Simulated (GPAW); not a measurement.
# CuO (P4/mmm) in GPAW: notebook

Runs on CuO. Level: PBE. Tasks: relaxation of cell and atoms.

All numbers are computed with GPAW 26.7.0; they aren't measurements. Logs are shortened: lines on timing, memory, paths and dates and some standing lists are left out, and cuts for length are marked. The log counts tension as positive stress, the text compression.

## 1. Starting point

Symmetry: P4/mmm, No. 123, tetragonal system. Conventional cell: a = 4.161 Å, b = 4.161 Å, c = 3.888 Å, α = 90.00°, β = 90.00°, γ = 90.00°. Cu (site symmetry mmm) has 4 O at 1.94 to 2.08 Å as nearest neighbours. Cu (site symmetry 4/mmm) is surrounded by 6 O at 1.94 to 2.08 Å. O (site symmetry 4/mmm) has 6 Cu at 1.94 to 2.08 Å as nearest neighbours. O (site symmetry mmm) is surrounded by 4 Cu at 1.94 to 2.08 Å.

Measurements of this composition are mostly on another form, of space group No. 15.

## 2. Relaxation of cell and atoms, PBE

run.py reads:

```python
from ase.filters import FrechetCellFilter
from ase.io import read, write
from ase.optimize import BFGS
from gpaw import GPAW, PW

atoms = read('CuO.xyz')

calc = GPAW(mode=PW(800),
            xc='PBE',
            kpts={'size': (4, 4, 4), 'gamma': True},
            occupations={'name': 'fermi-dirac', 'width': 0.05},
            nbands=47,
            convergence={'density': 1e-05, 'forces': 0.0001},
            maxiter=150,
            txt='gpaw.txt')
atoms.calc = calc
opt = BFGS(FrechetCellFilter(atoms), trajectory='relax.traj', logfile='-')
done = opt.run(fmax=0.02, steps=60)
calc.write('gs.gpw')
write('result.traj', atoms)
print('Converged:', done)
print('Cell:', atoms.cell.cellpar().round(4))
print('Volume:', round(atoms.get_volume(), 4))
print(atoms.get_scaled_positions().round(5))
```

CuO.xyz reads:

```xyz
6
Lattice="4.1609370000 0.0000000000 0.0000000000 0.0000000000 4.1609370000 0.0000000000 0.0000000000 0.0000000000 3.8876430000" Properties=species:S:1:pos:R:3 pbc="T T T"
Cu     2.0804685000      0.0000000000      1.9438215000
Cu     0.0000000000      2.0804685000      1.9438215000
Cu     0.0000000000      0.0000000000      0.0000000000
O      0.0000000000      0.0000000000      1.9438215000
O      2.0804685000      0.0000000000      0.0000000000
O      0.0000000000      2.0804685000      0.0000000000
```

Potentials or basis: GPAW PAW data sets (gpaw-data 1.2.1), pw.

Started as:

```sh
OMP_NUM_THREADS=1 python run.py
```

gpaw.txt:

```text
__  _  _
 | _ |_)|_||  |
 |__||  | ||/\| - 26.7.0

Input parameters:
  mode=PW(ecut=800.0),
  convergence={'density': 1e-05, 'forces': 0.0001},
  kpts=MonkhorstPack(size=(4, 4, 4), gamma=True),
  maxiter=150,
  nbands=47,
  occupations=Occupations(name='fermi-dirac', width=0.05),
  xc=XC(name='PBE')

Diagonalizing LCAO Hamiltonian
Converting LCAO to pw mode
    .---------.
   /|         |
  / |         |
 *  |         |
 | Cu         |
 O  .-Cu------.
 | O         /
 |/         /
 Cu---O----*

Atoms  # Å, Bohr magnetons
|   | symbol |        x |        y |        z |    initial magnetic moments |
|---|--------|----------|----------|----------|-----------------------------|
| 0 |     Cu | 2.080468 | 0.000000 | 1.943822 | ( 0.0000,  0.0000,  0.0000) |
| 1 |     Cu | 0.000000 | 2.080468 | 1.943822 | ( 0.0000,  0.0000,  0.0000) |
| 2 |     Cu | 0.000000 | 0.000000 | 0.000000 | ( 0.0000,  0.0000,  0.0000) |
| 3 |      O | 0.000000 | 0.000000 | 1.943822 | ( 0.0000,  0.0000,  0.0000) |
| 4 |      O | 2.080468 | 0.000000 | 0.000000 | ( 0.0000,  0.0000,  0.0000) |
| 5 |      O | 0.000000 | 2.080468 | 0.000000 | ( 0.0000,  0.0000,  0.0000) |

Unit cell  # Å
| periodic |        x |        y |        z |  lengths |    angles |
|----------|----------|----------|----------|----------|-----------|
|      yes | 4.160937 | 0.000000 | 0.000000 | 4.160937 | 90.000000 |
|      yes | 0.000000 | 4.160937 | 0.000000 | 4.160937 | 90.000000 |
|      yes | 0.000000 | 0.000000 | 3.887643 | 3.887643 | 90.000000 |

Number of symmetries: 16
Symmetry operations  # r_c * U_cc + t_c -> r_c
|    | kind |            matrix            |
|----|------|------------------------------|
|  0 |  E   |  1, 0, 0,  0, 1, 0,  0, 0, 1 |
|  1 |  σ   |  1, 0, 0,  0, 1, 0,  0, 0,-1 |
|  2 |  σ   |  1, 0, 0,  0,-1, 0,  0, 0, 1 |
|  3 |  C2  |  1, 0, 0,  0,-1, 0,  0, 0,-1 |
|  4 |  σ   |  0, 1, 0,  1, 0, 0,  0, 0, 1 |
|  5 |  C2  |  0, 1, 0,  1, 0, 0,  0, 0,-1 |
|  6 |  C4  |  0, 1, 0, -1, 0, 0,  0, 0, 1 |
|  7 |  S4  |  0, 1, 0, -1, 0, 0,  0, 0,-1 |
|  8 |  C4  |  0,-1, 0,  1, 0, 0,  0, 0, 1 |
[... 202 lines left out ...]
No gap
No difference between direct/indirect transitions

Stress tensor  # eV/Ang^3
|         x |         y |         z |
|-----------|-----------|-----------|
| -0.020128 |  0.000000 |  0.000000 |
|  0.000000 | -0.020128 |  0.000000 |
|  0.000000 |  0.000000 | -0.030259 |

Forces  # eV/Ang
|       x |       y |       z |
|---------|---------|---------|
| 0.00000 | 0.00000 | 0.00000 |  # Cu   0
| 0.00000 | 0.00000 | 0.00000 |  # Cu   1
| 0.00000 | 0.00000 | 0.00000 |  # Cu   2
| 0.00000 | 0.00000 | 0.00000 |  # O    3
| 0.00000 | 0.00000 | 0.00000 |  # O    4
| 0.00000 | 0.00000 | 0.00000 |  # O    5

Interpolating wave functions to new cell
    .---------.
   /|         |
  / |         |
 *  |         |
 |Cu|         |
 O  .-Cu------.
 | /         /
 |/         /
 Cu---O----*

Atoms  # Å, Bohr magnetons
|   | symbol |        x |        y |        z |    initial magnetic moments |
|---|--------|----------|----------|----------|-----------------------------|
| 0 |     Cu | 2.081587 | 0.000000 | 1.945393 | ( 0.0000,  0.0000,  0.0000) |
| 1 |     Cu | 0.000000 | 2.081587 | 1.945393 | ( 0.0000,  0.0000,  0.0000) |
| 2 |     Cu | 0.000000 | 0.000000 | 0.000000 | ( 0.0000,  0.0000,  0.0000) |
| 3 |      O | 0.000000 | 0.000000 | 1.945393 | ( 0.0000,  0.0000,  0.0000) |
| 4 |      O | 2.081587 | 0.000000 | 0.000000 | ( 0.0000,  0.0000,  0.0000) |
| 5 |      O | 0.000000 | 2.081587 | 0.000000 | ( 0.0000,  0.0000,  0.0000) |

Unit cell  # Å
| periodic |        x |        y |        z |  lengths |    angles |
|----------|----------|----------|----------|----------|-----------|
|      yes | 4.163175 | 0.000000 | 0.000000 | 4.163175 | 90.000000 |
|      yes | 0.000000 | 4.163175 | 0.000000 | 4.163175 | 90.000000 |
|      yes | 0.000000 | 0.000000 | 3.890786 | 3.890786 | 90.000000 |

Number of symmetries: 16
Symmetry operations  # r_c * U_cc + t_c -> r_c
|    | kind |            matrix            |
|----|------|------------------------------|
|  0 |  E   |  1, 0, 0,  0, 1, 0,  0, 0, 1 |
|  1 |  σ   |  1, 0, 0,  0, 1, 0,  0, 0,-1 |
|  2 |  σ   |  1, 0, 0,  0,-1, 0,  0, 0, 1 |
|  3 |  C2  |  1, 0, 0,  0,-1, 0,  0, 0,-1 |
|  4 |  σ   |  0, 1, 0,  1, 0, 0,  0, 0, 1 |
|  5 |  C2  |  0, 1, 0,  1, 0, 0,  0, 0,-1 |
|  6 |  C4  |  0, 1, 0, -1, 0, 0,  0, 0, 1 |
|  7 |  S4  |  0, 1, 0, -1, 0, 0,  0, 0,-1 |
|  8 |  C4  |  0,-1, 0,  1, 0, 0,  0, 0, 1 |
[... 198 lines left out ...]
No gap
No difference between direct/indirect transitions

Stress tensor  # eV/Ang^3
|         x |         y |         z |
|-----------|-----------|-----------|
| -0.018683 |  0.000000 |  0.000000 |
|  0.000000 | -0.018683 |  0.000000 |
|  0.000000 |  0.000000 | -0.027145 |

Forces  # eV/Ang
|        x |        y |       z |
|----------|----------|---------|
| -0.00000 |  0.00000 | 0.00000 |  # Cu   0
|  0.00000 |  0.00000 | 0.00000 |  # Cu   1
| -0.00000 | -0.00000 | 0.00000 |  # Cu   2
|  0.00000 |  0.00000 | 0.00000 |  # O    3
| -0.00000 | -0.00000 | 0.00000 |  # O    4
| -0.00000 | -0.00000 | 0.00000 |  # O    5

Interpolating wave functions to new cell

         Cu
       O    Cu
         O
       Cu   O

Atoms  # Å, Bohr magnetons
|   | symbol |         x |         y |        z |    initial magnetic moments |
|---|--------|-----------|-----------|----------|-----------------------------|
| 0 |     Cu |  2.093676 | -0.000000 | 1.961831 | ( 0.0000,  0.0000,  0.0000) |
| 1 |     Cu |  0.000000 |  2.093676 | 1.961831 | ( 0.0000,  0.0000,  0.0000) |
| 2 |     Cu | -0.000000 | -0.000000 | 0.000000 | ( 0.0000,  0.0000,  0.0000) |
| 3 |      O |  0.000000 | -0.000000 | 1.961831 | ( 0.0000,  0.0000,  0.0000) |
| 4 |      O |  2.093676 |  0.000000 | 0.000000 | ( 0.0000,  0.0000,  0.0000) |
| 5 |      O |  0.000000 |  2.093676 | 0.000000 | ( 0.0000,  0.0000,  0.0000) |
[... 221 lines left out ...]
No gap
No difference between direct/indirect transitions

Stress tensor  # eV/Ang^3
|         x |         y |        z |
|-----------|-----------|----------|
| -0.003975 |  0.000000 | 0.000000 |
|  0.000000 | -0.003975 | 0.000000 |
|  0.000000 |  0.000000 | 0.003580 |

Forces  # eV/Ang
|        x |       y |       z |
|----------|---------|---------|
|  0.00000 | 0.00000 | 0.00000 |  # Cu   0
|  0.00000 | 0.00000 | 0.00000 |  # Cu   1
|  0.00000 | 0.00000 | 0.00000 |  # Cu   2
| -0.00000 | 0.00000 | 0.00000 |  # O    3
|  0.00000 | 0.00000 | 0.00000 |  # O    4
|  0.00000 | 0.00000 | 0.00000 |  # O    5
[... 8 lines left out ...]
Atoms  # Å, Bohr magnetons
|   | symbol |         x |         y |         z |    initial magnetic moments |
|---|--------|-----------|-----------|-----------|-----------------------------|
| 0 |     Cu |  2.094366 | -0.000000 |  1.962251 | ( 0.0000,  0.0000,  0.0000) |
| 1 |     Cu |  0.000000 |  2.094366 |  1.962251 | ( 0.0000,  0.0000,  0.0000) |
| 2 |     Cu | -0.000000 | -0.000000 |  0.000000 | ( 0.0000,  0.0000,  0.0000) |
| 3 |      O |  0.000000 | -0.000000 |  1.962251 | ( 0.0000,  0.0000,  0.0000) |
| 4 |      O |  2.094366 |  0.000000 |  0.000000 | ( 0.0000,  0.0000,  0.0000) |
| 5 |      O |  0.000000 |  2.094366 | -0.000000 | ( 0.0000,  0.0000,  0.0000) |

Unit cell  # Å
| periodic |         x |         y |         z |  lengths |    angles |
|----------|-----------|-----------|-----------|----------|-----------|
|      yes |  4.188731 |  0.000000 | -0.000000 | 4.188731 | 90.000000 |
|      yes |  0.000000 |  4.188731 | -0.000000 | 4.188731 | 90.000000 |
|      yes | -0.000000 | -0.000000 |  3.924502 | 3.924502 | 90.000000 |

Number of symmetries: 16
Symmetry operations  # r_c * U_cc + t_c -> r_c
|    | kind |            matrix            |
|----|------|------------------------------|
|  0 |  E   |  1, 0, 0,  0, 1, 0,  0, 0, 1 |
|  1 |  σ   |  1, 0, 0,  0, 1, 0,  0, 0,-1 |
|  2 |  σ   |  1, 0, 0,  0,-1, 0,  0, 0, 1 |
|  3 |  C2  |  1, 0, 0,  0,-1, 0,  0, 0,-1 |
|  4 |  σ   |  0, 1, 0,  1, 0, 0,  0, 0, 1 |
|  5 |  C2  |  0, 1, 0,  1, 0, 0,  0, 0,-1 |
|  6 |  C4  |  0, 1, 0, -1, 0, 0,  0, 0, 1 |
|  7 |  S4  |  0, 1, 0, -1, 0, 0,  0, 0,-1 |
|  8 |  C4  |  0,-1, 0,  1, 0, 0,  0, 0, 1 |
[... 198 lines left out ...]
No gap
No difference between direct/indirect transitions

Stress tensor  # eV/Ang^3
|         x |         y |         z |
|-----------|-----------|-----------|
| -0.003392 | -0.000000 |  0.000000 |
| -0.000000 | -0.003392 | -0.000000 |
|  0.000000 | -0.000000 |  0.004611 |

Forces  # eV/Ang
|        x |        y |       z |
|----------|----------|---------|
|  0.00000 |  0.00000 | 0.00000 |  # Cu   0
|  0.00000 | -0.00000 | 0.00000 |  # Cu   1
| -0.00000 |  0.00000 | 0.00000 |  # Cu   2
|  0.00000 | -0.00000 | 0.00000 |  # O    3
| -0.00000 | -0.00000 | 0.00000 |  # O    4
| -0.00000 |  0.00000 | 0.00000 |  # O    5
[... 237 lines left out ...]
No gap
No difference between direct/indirect transitions

Stress tensor  # eV/Ang^3
|         x |         y |        z |
|-----------|-----------|----------|
| -0.002108 | -0.000000 | 0.000000 |
| -0.000000 | -0.002108 | 0.000000 |
|  0.000000 |  0.000000 | 0.006454 |

Forces  # eV/Ang
|        x |        y |       z |
|----------|----------|---------|
|  0.00000 |  0.00000 | 0.00000 |  # Cu   0
| -0.00000 |  0.00000 | 0.00000 |  # Cu   1
| -0.00000 | -0.00000 | 0.00000 |  # Cu   2
|  0.00000 |  0.00000 | 0.00000 |  # O    3
|  0.00000 | -0.00000 | 0.00000 |  # O    4
|  0.00000 |  0.00000 | 0.00000 |  # O    5
[... 237 lines left out ...]
No gap
No difference between direct/indirect transitions

Stress tensor  # eV/Ang^3
|         x |         y |        z |
|-----------|-----------|----------|
| -0.000497 | -0.000000 | 0.000000 |
| -0.000000 | -0.000497 | 0.000000 |
|  0.000000 |  0.000000 | 0.007911 |

Forces  # eV/Ang
|        x |        y |       z |
|----------|----------|---------|
|  0.00000 |  0.00000 | 0.00000 |  # Cu   0
|  0.00000 |  0.00000 | 0.00000 |  # Cu   1
|  0.00000 | -0.00000 | 0.00000 |  # Cu   2
|  0.00000 |  0.00000 | 0.00000 |  # O    3
|  0.00000 |  0.00000 | 0.00000 |  # O    4
| -0.00000 | -0.00000 | 0.00000 |  # O    5
[... 237 lines left out ...]
No gap
No difference between direct/indirect transitions

Stress tensor  # eV/Ang^3
|        x |        y |        z |
|----------|----------|----------|
| 0.001216 | 0.000000 | 0.000000 |
| 0.000000 | 0.001216 | 0.000000 |
| 0.000000 | 0.000000 | 0.007630 |

Forces  # eV/Ang
|        x |        y |       z |
|----------|----------|---------|
|  0.00000 | -0.00000 | 0.00000 |  # Cu   0
| -0.00000 | -0.00000 | 0.00000 |  # Cu   1
|  0.00000 |  0.00000 | 0.00000 |  # Cu   2
|  0.00000 |  0.00000 | 0.00000 |  # O    3
|  0.00000 | -0.00000 | 0.00000 |  # O    4
|  0.00000 |  0.00000 | 0.00000 |  # O    5
[... 237 lines left out ...]
No gap
No difference between direct/indirect transitions

Stress tensor  # eV/Ang^3
|        x |        y |        z |
|----------|----------|----------|
| 0.001583 | 0.000000 | 0.000000 |
| 0.000000 | 0.001583 | 0.000000 |
| 0.000000 | 0.000000 | 0.004359 |

Forces  # eV/Ang
|        x |        y |       z |
|----------|----------|---------|
|  0.00000 | -0.00000 | 0.00000 |  # Cu   0
| -0.00000 |  0.00000 | 0.00000 |  # Cu   1
|  0.00000 |  0.00000 | 0.00000 |  # Cu   2
|  0.00000 |  0.00000 | 0.00000 |  # O    3
|  0.00000 | -0.00000 | 0.00000 |  # O    4
|  0.00000 | -0.00000 | 0.00000 |  # O    5
[... 235 lines left out ...]
No gap
No difference between direct/indirect transitions

Stress tensor  # eV/Ang^3
|        x |        y |        z |
|----------|----------|----------|
| 0.000724 | 0.000000 | 0.000000 |
| 0.000000 | 0.000724 | 0.000000 |
| 0.000000 | 0.000000 | 0.001086 |

Forces  # eV/Ang
|        x |        y |       z |
|----------|----------|---------|
|  0.00000 | -0.00000 | 0.00000 |  # Cu   0
| -0.00000 |  0.00000 | 0.00000 |  # Cu   1
|  0.00000 | -0.00000 | 0.00000 |  # Cu   2
| -0.00000 |  0.00000 | 0.00000 |  # O    3
|  0.00000 | -0.00000 | 0.00000 |  # O    4
|  0.00000 | -0.00000 | 0.00000 |  # O    5

# Writing to gs.gpw (mode='')
```

Run time: 9.6 min. Hardware: 1 thread of Arm Neoverse V1, shared host; peak memory 0.38 GiB.

Results:

| Property | Result |
| --- | --- |
| Free energy | -28.2872 eV |
| Relaxed volume | 11.59 Å³/atom |
| Relaxed cell | a = 4.224 Å, b = 4.224 Å, c = 3.897 Å, α = 90.00°, β = 90.00°, γ = 90.00° |
| Space group after relaxing (to 0.05 Å) | P4/mmm (No. 123) |
| Energy gained by relaxing | 4.7 meV/atom |
| Ionic steps | 9 |
| Pressure after relaxing | -0.1 GPa |
| Band gap on the k mesh | none (metal or under the smearing width) |

Step by step:
| step | energy change (eV) | largest force (eV/Å) | pressure (GPa) | volume (Å³) |
| --- | --- | --- | --- | --- |
| 1 | 0.0000 | 0.0000 | 3.77 | 67.31 |
| 2 | -0.0035 | 0.0000 | 3.45 | 67.44 |
| 3 | -0.0241 | 0.0000 | 0.23 | 68.80 |
| 4 | -0.0244 | 0.0000 | 0.12 | 68.86 |
| 5 | -0.0251 | 0.0000 | -0.12 | 69.00 |
| 6 | -0.0262 | 0.0000 | -0.37 | 69.20 |
| 7 | -0.0277 | 0.0000 | -0.54 | 69.45 |
| 8 | -0.0284 | 0.0000 | -0.40 | 69.58 |
| 9 | -0.0284 | 0.0000 | -0.14 | 69.51 |

Final structure:
```
CELL_PARAMETERS angstrom
4.22350 0.00000 0.00000
0.00000 4.22350 0.00000
0.00000 0.00000 3.89699
ATOMIC_POSITIONS crystal
Cu 0.50000 0.00000 0.50000
Cu 0.00000 0.50000 0.50000
Cu 0.00000 0.00000 0.00000
O 0.00000 0.00000 0.50000
O 0.50000 0.00000 0.00000
O 0.00000 0.50000 0.00000
```

Levels at points of the mesh, in eV from the Fermi level:
| k point | band 23 | band 24 | band 25 | band 26 | band 27 | band 28 | band 29 | band 30 |
| --- | --- | --- | --- | --- | --- | --- | --- | --- |
| (0.00, 0.00, 0.00) | -1.55 | -1.49 | -1.45 | -1.45 | -1.40 | 1.25 | 5.92 | 7.27 |
| (0.00, 0.00, 0.50) | -1.12 | -0.73 | -0.20 | -0.20 | -0.04 | 5.06 | 6.67 | 7.56 |
| (0.50, 0.00, 0.00) | -1.57 | -1.50 | -1.02 | -0.76 | -0.65 | 3.71 | 3.90 | 8.21 |
| (0.50, 0.00, 0.50) | -0.86 | -0.45 | -0.11 | 1.14 | 1.15 | 4.64 | 6.38 | 7.45 |
| (0.50, 0.50, 0.00) | -1.37 | -0.81 | -0.55 | -0.55 | 0.83 | 3.67 | 6.05 | 6.05 |
| (0.50, 0.50, 0.50) | 0.13 | 1.10 | 1.19 | 1.19 | 1.22 | 2.05 | 6.82 | 8.18 |

Caveat: the k mesh is coarse (spacing up to 0.40 Å⁻¹), so the values aren't converged; with this Cu data set, volumes or pressures lay over 1.5 % or 2 GPa off other programs in two to four cells of ten; the real-space grid changes only in steps as the cell moves; an odd number of electrons without spin polarisation forces a metal; a magnetic or distorted state may lie lower; the run has no spin polarisation; semilocal functionals often make such compounds metallic where correlation or magnetic order opens a gap, which also shifts bond lengths. With open d or f shells a metallic result of PBE can be an artefact of self-interaction; +U or a hybrid may open a gap.

## 3. Relaxation of cell and atoms, PBE, target pressure 2 GPa, at which the enthalpy is minimised

Changes to run.py since step 2:

```diff
@@ -3,2 +3,3 @@
 from ase.optimize import BFGS
+from ase.units import GPa
 from gpaw import GPAW, PW
@@ -16,3 +17,3 @@
 atoms.calc = calc
-opt = BFGS(FrechetCellFilter(atoms), trajectory='relax.traj', logfile='-')
+opt = BFGS(FrechetCellFilter(atoms, scalar_pressure=2 * GPa), trajectory='relax.traj', logfile='-')
 done = opt.run(fmax=0.02, steps=60)
```

CuO.xyz is that of step 2.

Potentials or basis: GPAW PAW data sets (gpaw-data 1.2.1), pw.

Started as:

```sh
OMP_NUM_THREADS=1 python run.py
```

Wall time 3.4 min (1 thread of Arm Neoverse V1, shared host); peak memory 0.29 GiB.

The run converged. Its results:

```
Free energy                                            : -28.2725 eV
Relaxed volume                                         : 11.33 Å³/atom
Relaxed cell                                           : a = 4.170 Å, b = 4.170 Å, c = 3.908 Å, α = 90.00°, β = 90.00°, γ = 90.00°
Space group after relaxing (to 0.05 Å)                 : P4/mmm (No. 123)
Energy change on relaxing (the enthalpy is what falls) : -2.5 meV/atom
Ionic steps                                            : 3
Pressure after relaxing                                : 2.0 GPa
Band gap on the k mesh                                 : none (metal or under the smearing width)
```

Step by step:
| step | energy change (eV) | largest force (eV/Å) | pressure (GPa) | volume (Å³) |
| --- | --- | --- | --- | --- |
| 1 | 0.0000 | 0.0000 | 3.77 | 67.31 |
| 2 | -0.0017 | 0.0000 | 3.60 | 67.37 |
| 3 | -0.0152 | 0.0000 | 2.03 | 67.96 |

Final structure:
```
Cu O
1.0
     4.17029    0.00000    0.00000
     0.00000    4.17029    0.00000
     0.00000    0.00000    3.90797
Cu O
3 3
Cartesian
  2.0851 0.0000 1.9540
  0.0000 2.0851 1.9540
  0.0000 0.0000 0.0000
  0.0000 0.0000 1.9540
  2.0851 0.0000 0.0000
  0.0000 2.0851 0.0000
```

Levels at points of the mesh, in eV from the Fermi level:
```tsv
k point	band 23	band 24	band 25	band 26	band 27	band 28	band 29	band 30
(0.00, 0.00, 0.00)	-1.58	-1.51	-1.46	-1.46	-1.41	1.24	6.03	7.42
(0.00, 0.00, 0.50)	-1.21	-0.73	-0.24	-0.24	-0.04	5.01	6.70	7.64
(0.50, 0.00, 0.00)	-1.60	-1.53	-1.01	-0.78	-0.65	3.76	3.93	8.42
(0.50, 0.00, 0.50)	-0.86	-0.51	-0.14	1.16	1.18	4.61	6.40	7.52
(0.50, 0.50, 0.00)	-1.41	-0.77	-0.54	-0.54	0.94	3.56	6.19	6.19
(0.50, 0.50, 0.50)	0.12	1.18	1.20	1.22	1.22	1.92	6.92	8.28
```

Caveat: the k mesh is coarse (spacing up to 0.40 Å⁻¹), so the values aren't converged; with this Cu data set, volumes or pressures lay over 1.5 % or 2 GPa off other programs in two to four cells of ten; the real-space grid changes only in steps as the cell moves; an odd number of electrons without spin polarisation forces a metal; a magnetic or distorted state may lie lower; the run has no spin polarisation; semilocal functionals often make such compounds metallic where correlation or magnetic order opens a gap, which also shifts bond lengths.
